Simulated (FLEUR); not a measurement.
Au: equation of state with PBE

Au:

```
Au
1.0
     0.00000    2.03500    2.03500
     2.03500    0.00000    2.03500
     2.03500    2.03500    0.00000
Au
1
Direct
  0.00000 0.00000 0.00000
```

* Program: FLEUR MaX-R8.1 (later development tree)
* Task: equation of state
* Functional: PBE
* Potentials or basis: all-electron
* Basis: FLAPW
* Kmax: 5 1/bohr
* k mesh: 11 × 11 × 11
* Occupations: fermi-dirac, width 0.05 eV
* Spin: no spin polarisation

* Equilibrium volume: 17.97 Å³/atom (rough: see the caveat)
* Bulk modulus: 141 GPa (rough)

Energy against volume, from the lowest point:
```
volume (Å³/atom)  energy (meV/atom)
          15.843             147.28
          16.181              99.35
          16.855              34.98
          17.529               4.78
          17.866               0.00
```

Caveat: the minimum lies near or beyond the end of the volumes run. The run has no spin-orbit coupling, so splittings on Au are missing.
